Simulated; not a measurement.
**CdPtF₆: consecutive steps of a trajectory**

Theory: DFT PBE, scalar-relativistic, plane waves, PAW. The runs took a 420 eV cutoff, a shifted (0.5, 0.5, 0.5 steps) 2×2×2 mesh and Fermi–Dirac smearing (0.02 eV). The mesh is coarse. Spin–orbit coupling is left out, which can shift energies with elements as heavy as these. No spin polarisation.

16 atoms, starting at 1.00 times the perfect crystal's volume (space group R-3, the cell as given, not relaxed at this level); Nosé–Hoover thermostat at 200 K, fixed cell; 30 steps of 8 fs. The run is short and not equilibrated. The time step is too long for these atoms, so the motion is inaccurate.

Positions in Å, velocities in 0.01 Å/fs, forces in eV/Å; dE is the potential energy from the first frame shown.

```xyz
16
Lattice="5.1180 0.0000 0.0000 0.0000 2.9549 -4.8743 0.0000 5.9098 4.8743" Properties=species:S:1:pos:R:3:v100:R:3:forces:R:3 pbc="T T T" time_fs=80.00 dE_eV=0.0000 T_K=104
Cd   -0.0462    3.0245    2.4491   -0.0094    0.0572    0.0821    0.0512   -0.1496    0.0043
Cd    2.6204    1.4989   -2.4438    0.0374   -0.0379   -0.0057   -0.1851   -0.3564   -0.2156
Pt    0.0514    0.0266    0.0135    0.0496    0.0000   -0.0600    0.1702    0.2058   -0.6174
Pt    2.4964    4.3723   -0.0181   -0.0382    0.0228    0.0199    0.9167   -0.0655    0.8921
F     4.1584    1.2121    1.2497    0.1098   -0.0517    0.0664    0.7170    0.1274   -0.4620
F     1.4714    5.4847    1.2424   -0.2554   -0.2238   -0.2351    0.7406    0.3789   -0.4936
F     4.0699    4.6641    1.2705   -0.4445   -0.4986   -0.0823   -0.9459   -0.6248   -0.8640
F     1.6407    3.1621   -3.6811   -0.1375    0.0638    0.3559   -0.3880   -0.4812   -0.4866
F     1.8978    2.8553    1.1825    0.4692    0.2301    0.3390   -0.0503    0.8752   -0.7469
F     4.6136    7.4031    1.2032    0.2776    0.1636    0.2969   -0.3194    0.5175   -0.4462
F     1.0094    7.6349   -1.2267    0.2213    0.1675   -0.0420   -0.6506    0.2661    0.7156
F     3.5125    3.1639   -1.2708    0.0055    0.0694   -0.0618   -0.3986    0.4408    0.7610
F     1.0192    4.2185   -1.2849   -0.2176   -0.1862   -0.4713   -0.1877    0.2587    0.2621
F     3.5610    5.7658    3.7144   -0.0354   -0.0837   -0.1017    0.4574    0.2356    0.4155
F     3.1196    5.9084   -1.1339   -0.1846    0.1360    0.0280    0.1509   -0.6263    0.3582
F     0.6596    1.5195   -1.2490   -0.0908   -0.1353   -0.1326   -0.0785   -1.0021    0.9233
16
Lattice="5.1180 0.0000 0.0000 0.0000 2.9549 -4.8743 0.0000 5.9098 4.8743" Properties=species:S:1:pos:R:3:v100:R:3:forces:R:3 pbc="T T T" time_fs=88.00 dE_eV=-0.1086 T_K=144
Cd   -0.0468    3.0286    2.4556   -0.0037    0.0422    0.0820    0.1105   -0.2532    0.0486
Cd    2.6228    1.4950   -2.4448    0.0245   -0.0578   -0.0187   -0.1690   -0.2543   -0.1721
Pt    0.0556    0.0269    0.0078    0.0540    0.0080   -0.0744    0.1103    0.2033   -0.1882
Pt    2.4949    4.3740   -0.0151   -0.0157    0.0142    0.0341    0.1915   -0.3473   -0.1451
F     4.1787    1.2101    1.2475    0.3664    0.0163   -0.1127    0.5722    0.2053   -0.4220
F     1.4632    5.4731    1.2157   -0.0011   -0.0153   -0.3602    0.4964    0.6338   -0.1553
F     4.0194    4.6145    1.2499   -0.6984   -0.6725   -0.3474   -0.3676   -0.2966   -0.4648
F     1.6235    3.1593   -3.6609   -0.2660   -0.1252    0.1340   -0.2665   -0.4523   -0.5777
F     1.9341    2.8877    1.1971    0.3931    0.5071    0.0596   -0.2763    0.5290   -0.6054
F     4.6303    7.4245    1.2194    0.1218    0.3290    0.1198   -0.4251    0.3239   -0.4016
F     1.0163    7.6524   -1.2184   -0.0306    0.2268    0.2006   -0.5783    0.0474    0.4867
F     3.5065    3.1765   -1.2633   -0.1375    0.2085    0.2181   -0.3124    0.2590    0.6249
F     0.9989    4.2080   -1.3179   -0.2069   -0.0477   -0.2745    0.2168    0.4096    0.6644
F     3.5656    5.7630    3.7131    0.1416    0.0121    0.0487    0.4191    0.2321    0.3214
F     3.1075    5.9090   -1.1258   -0.1039   -0.0959    0.1511    0.2300   -0.5124    0.2579
F     0.6511    1.4925   -1.2445   -0.0948   -0.4797    0.2023    0.0483   -0.7272    0.7285
16
Lattice="5.1180 0.0000 0.0000 0.0000 2.9549 -4.8743 0.0000 5.9098 4.8743" Properties=species:S:1:pos:R:3:v100:R:3:forces:R:3 pbc="T T T" time_fs=96.00 dE_eV=-0.1987 T_K=176
Cd   -0.0468    3.0313    2.4622    0.0050    0.0218    0.0851    0.1453   -0.3230    0.0876
Cd    2.6243    1.4897   -2.4468    0.0135   -0.0706   -0.0288   -0.1418   -0.1552   -0.1357
Pt    0.0600    0.0278    0.0016    0.0520    0.0113   -0.0670   -0.1586   -0.0281    0.4939
Pt    2.4939    4.3746   -0.0126   -0.0275    0.0024    0.0061   -0.8101   -0.2434   -1.2476
F     4.2170    1.2147    1.2317    0.5248    0.1458   -0.2293    0.2493    0.4399   -0.1682
F     1.4712    5.4822    1.1847    0.1338    0.2947   -0.3290    0.1739    0.9049    0.2760
F     3.9581    4.5564    1.2148   -0.6002   -0.7055   -0.3518    0.7892    0.0689    0.4103
F     1.5981    3.1421   -3.6596   -0.2855   -0.2848   -0.0633    0.1442   -0.3527   -0.3899
F     1.9607    2.9364    1.1920    0.2031    0.5636   -0.0910   -0.6299   -0.2001   -0.1373
F     4.6331    7.4558    1.2223   -0.0824    0.3777    0.0077   -0.5778   -0.0506   -0.1443
F     1.0045    7.6712   -1.1946   -0.2006    0.1471    0.2897   -0.2692   -0.4217   -0.0250
F     3.4905    3.1973   -1.2359   -0.2072    0.2151    0.3766   -0.0471   -0.2064    0.1834
F     0.9861    4.2109   -1.3289   -0.0995    0.1315    0.0090    0.2968    0.4765    0.7183
F     3.5837    5.7677    3.7222    0.2451    0.1007    0.1170    0.1089    0.2095    0.0228
F     3.1030    5.8931   -1.1097    0.0199   -0.2284    0.1925    0.3752   -0.1550   -0.0381
F     0.6444    1.4427   -1.2167   -0.0125   -0.6096    0.3639    0.3519    0.0364    0.0936
16
Lattice="5.1180 0.0000 0.0000 0.0000 2.9549 -4.8743 0.0000 5.9098 4.8743" Properties=species:S:1:pos:R:3:v100:R:3:forces:R:3 pbc="T T T" time_fs=104.00 dE_eV=-0.1205 T_K=148
Cd   -0.0460    3.0321    2.4692    0.0153   -0.0011    0.0903    0.1576   -0.3377    0.1086
Cd    2.6250    1.4837   -2.4495    0.0041   -0.0793   -0.0378   -0.1255   -0.1342   -0.1415
Pt    0.0639    0.0287   -0.0030    0.0370    0.0004   -0.0320   -0.5626   -0.5162    1.2328
Pt    2.4905    4.3744   -0.0141   -0.0730    0.0051   -0.0485   -1.5312    0.3822   -1.5310
F     4.2627    1.2334    1.2108    0.5495    0.3649   -0.2354   -0.0830    0.6593    0.1190
F     1.4846    5.5203    1.1631    0.1845    0.6516   -0.1827    0.0888    0.8905    0.4225
F     3.9233    4.5016    1.1936   -0.0945   -0.6143   -0.0491    1.6708    0.3255    1.0624
F     1.5778    3.1138   -3.6710   -0.1248   -0.3940   -0.1510    0.6294   -0.2128   -0.0508
F     1.9666    2.9779    1.1826   -0.1229    0.3279   -0.0429   -0.9715   -0.9232    0.3685
F     4.6171    7.4849    1.2206   -0.3351    0.2858    0.0028   -0.6832   -0.3742    0.1209
F     0.9842    7.6760   -1.1721   -0.2378   -0.1150    0.1793    0.0682   -0.8668   -0.4988
F     3.4733    3.2110   -1.2031   -0.1606    0.0246    0.3405    0.2616   -0.7209   -0.3313
F     0.9830    4.2290   -1.3165   -0.0105    0.3115    0.2546    0.1367    0.4275    0.5012
F     3.6049    5.7791    3.7318    0.2050    0.1781    0.0597   -0.2877    0.1826   -0.2975
F     3.1107    5.8724   -1.0950    0.1953   -0.2113    0.1095    0.4972    0.2208   -0.3577
F     0.6491    1.3949   -1.1863    0.2066   -0.3910    0.2301    0.7343    0.9977   -0.7273
16
Lattice="5.1180 0.0000 0.0000 0.0000 2.9549 -4.8743 0.0000 5.9098 4.8743" Properties=species:S:1:pos:R:3:v100:R:3:forces:R:3 pbc="T T T" time_fs=112.00 dE_eV=-0.2967 T_K=227
Cd   -0.0443    3.0311    2.4766    0.0264   -0.0229    0.0967    0.1754   -0.3043    0.1156
Cd    2.6250    1.4770   -2.4529   -0.0049   -0.0892   -0.0473   -0.1389   -0.1905   -0.1525
Pt    0.0659    0.0279   -0.0035    0.0138   -0.0224    0.0163   -0.5903   -0.6455    1.2022
Pt    2.4823    4.3754   -0.0204   -0.1177    0.0293   -0.0808   -0.7955    0.8543   -0.1472
F     4.3050    1.2731    1.1940    0.4813    0.6056   -0.1756   -0.2170    0.5590    0.1611
F     1.5007    5.5865    1.1554    0.2557    0.9201   -0.0620    0.2769    0.4851    0.1636
F     3.9429    4.4581    1.2070    0.4542   -0.4575    0.2661    1.0419    0.4093    0.4965
F     1.5781    3.0790   -3.6838    0.1646   -0.4474   -0.1309    0.7962   -0.0787    0.1402
F     1.9410    2.9889    1.1852   -0.5113   -0.0414    0.0966   -0.9620   -0.8842    0.3198
F     4.5794    7.5015    1.2228   -0.5852    0.1315    0.0488   -0.5794   -0.3707    0.1072
F     0.9664    7.6528   -1.1659   -0.2009   -0.4527   -0.0186    0.0982   -0.8146   -0.4697
F     3.4648    3.2012   -1.1814   -0.0492   -0.2905    0.1694    0.2791   -0.8390   -0.4933
F     0.9844    4.2607   -1.2881   -0.0100    0.4481    0.3872   -0.1349    0.2712    0.1736
F     3.6165    5.7962    3.7317    0.0541    0.2436   -0.0760   -0.4461    0.1541   -0.3711
F     3.1343    5.8592   -1.0922    0.3822   -0.1060   -0.0489    0.4423    0.2865   -0.4196
F     0.6775    1.3801   -1.1798    0.5041    0.0393   -0.0866    0.7540    1.1080   -0.8264
16
Lattice="5.1180 0.0000 0.0000 0.0000 2.9549 -4.8743 0.0000 5.9098 4.8743" Properties=species:S:1:pos:R:3:v100:R:3:forces:R:3 pbc="T T T" time_fs=120.00 dE_eV=-0.5633 T_K=340
Cd   -0.0418    3.0284    2.4847    0.0388   -0.0432    0.1043    0.1975   -0.2994    0.1437
Cd    2.6242    1.4694   -2.4570   -0.0152   -0.1031   -0.0558   -0.1649   -0.2512   -0.1167
Pt    0.0661    0.0251   -0.0003   -0.0004   -0.0385    0.0477   -0.1254   -0.1908    0.4081
Pt    2.4716    4.3791   -0.0270   -0.1187    0.0587   -0.0546    0.6618    0.6633    1.4259
F     4.3397    1.3303    1.1827    0.4004    0.7244   -0.1609   -0.1522    0.0700   -0.1001
F     1.5255    5.6675    1.1532    0.3999    0.9898   -0.0736    0.4547   -0.0781   -0.2253
F     3.9960    4.4284    1.2362    0.6223   -0.2676    0.2612   -0.1780    0.5014   -0.5029
F     1.6041    3.0422   -3.6919    0.4110   -0.4463   -0.1043    0.4365    0.0542   -0.0172
F     1.8847    2.9713    1.1980   -0.8039   -0.2518    0.1097   -0.5224   -0.1617   -0.2484
F     4.5235    7.5060    1.2284   -0.7351    0.0402    0.0270   -0.2027   -0.0730   -0.2118
F     0.9521    7.6035   -1.1750   -0.2021   -0.6576   -0.1058   -0.1174   -0.2315    0.0366
F     3.4654    3.1645   -1.1760   -0.0063   -0.5350    0.0359   -0.0696   -0.3923   -0.1571
F     0.9814    4.3007   -1.2545   -0.1206    0.5100    0.3909   -0.4139    0.0655   -0.1296
F     3.6135    5.8181    3.7197   -0.0795    0.2893   -0.1707   -0.2128    0.0889   -0.1034
F     3.1718    5.8555   -1.1029    0.4992   -0.0466   -0.1628    0.1635    0.0009   -0.1483
F     0.7298    1.4012   -1.2001    0.6989    0.3095   -0.2629    0.2454    0.2339   -0.0534
16
Lattice="5.1180 0.0000 0.0000 0.0000 2.9549 -4.8743 0.0000 5.9098 4.8743" Properties=species:S:1:pos:R:3:v100:R:3:forces:R:3 pbc="T T T" time_fs=128.00 dE_eV=-0.4990 T_K=308
Cd   -0.0381    3.0242    2.4933    0.0491   -0.0629    0.1120    0.1230   -0.2985    0.1322
Cd    2.6225    1.4605   -2.4618   -0.0259   -0.1188   -0.0601   -0.1545   -0.2554   -0.0339
Pt    0.0659    0.0218    0.0041    0.0032   -0.0368    0.0500    0.3084    0.2464   -0.2550
Pt    2.4633    4.3848   -0.0291   -0.0723    0.0759    0.0125    1.6103    0.2605    1.9476
F     4.3690    1.3890    1.1682    0.3473    0.6311   -0.2589   -0.0803   -0.4767   -0.3985
F     1.5647    5.7449    1.1437    0.5701    0.8476   -0.2141    0.4213   -0.5508   -0.4780
F     4.0425    4.4153    1.2488    0.3928   -0.0457   -0.0561   -0.9127    0.5791   -1.0516
F     1.6439    3.0076   -3.7005    0.4646   -0.3855   -0.1723   -0.1386    0.2131   -0.3284
F     1.8124    2.9486    1.2027   -0.8872   -0.1823   -0.0931    0.0467    0.4873   -0.7494
F     4.4619    7.5080    1.2271   -0.7074    0.0662   -0.1271    0.2829    0.2052   -0.5511
F     0.9341    7.5476   -1.1828   -0.2694   -0.6099    0.0122   -0.2327    0.4176    0.5406
F     3.4638    3.1156   -1.1757   -0.1063   -0.5640    0.0618   -0.4271    0.2069    0.2882
F     0.9651    4.3423   -1.2256   -0.2970    0.4868    0.3156   -0.4709   -0.1410   -0.2137
F     3.6038    5.8425    3.7044   -0.0868    0.2957   -0.1336    0.1703   -0.0347    0.2746
F     3.2141    5.8518   -1.1182    0.4859   -0.1094   -0.1496   -0.1909   -0.3159    0.2011
F     0.7893    1.4296   -1.2219    0.6659    0.2424   -0.1335   -0.3551   -0.5429    0.6752
```

Problem. What is the next frame?

Solution.
```xyz
16
Lattice="5.1180 0.0000 0.0000 0.0000 2.9549 -4.8743 0.0000 5.9098 4.8743" Properties=species:S:1:pos:R:3:v100:R:3:forces:R:3 pbc="T T T" time_fs=136.00 dE_eV=-0.3959 T_K=254
Cd   -0.0339    3.0184    2.5026    0.0491   -0.0780    0.1129   -0.0984   -0.1765   -0.0522
Cd    2.6201    1.4504   -2.4666   -0.0344   -0.1312   -0.0576   -0.1085   -0.1695    0.0770
Pt    0.0666    0.0192    0.0077    0.0197   -0.0214    0.0319    0.5365    0.5108   -0.6235
Pt    2.4601    4.3912   -0.0250   -0.0066    0.0786    0.0797    1.6753   -0.0595    1.4904
F     4.3953    1.4313    1.1412    0.3024    0.3805   -0.4263   -0.1132   -0.7149   -0.4540
F     1.6167    5.8031    1.1189    0.6817    0.5684   -0.4033    0.1803   -0.7646   -0.4791
F     4.0588    4.4211    1.2272    0.0057    0.1651   -0.4635   -0.9765    0.4637   -0.9760
F     1.6785    2.9805   -3.7195    0.3286   -0.2686   -0.3292   -0.4977    0.3350   -0.4650
F     1.7428    2.9421    1.1831   -0.7697    0.0714   -0.4217    0.4624    0.7569   -0.8897
F     4.4103    7.5166    1.2081   -0.5180    0.1547   -0.3626    0.5981    0.2399   -0.6288
F     0.9090    7.5060   -1.1731   -0.3431   -0.3638    0.2662   -0.1557    0.7531    0.7214
F     3.4484    3.0743   -1.1661   -0.3043   -0.4015    0.2204   -0.5651    0.5523    0.5047
F     0.9339    4.3786   -1.2040   -0.4229    0.3820    0.2654   -0.1792   -0.3386   -0.0088
F     3.5996    5.8654    3.6983    0.0243    0.2507    0.0192    0.3743   -0.1640    0.4727
F     3.2496    5.8380   -1.1268    0.3541   -0.2509   -0.0329   -0.4226   -0.3962    0.3654
F     0.8363    1.4400   -1.2215    0.4401   -0.0378    0.1952   -0.7101   -0.8279    0.9455
```

Wall times with 16 atoms in the input: PBE single point, 2.5 s; PBE dynamics run, 92 s. They ran on 4 threads (processor not recorded). Launch command: `dft run input.yaml --threads 4 --pin off --max-ram 5120MiB --backend cpu --events-out ev --progress --plain --runs-dir out`. The times give a sense of scale, and aren't a controlled comparison. The program was a development build.
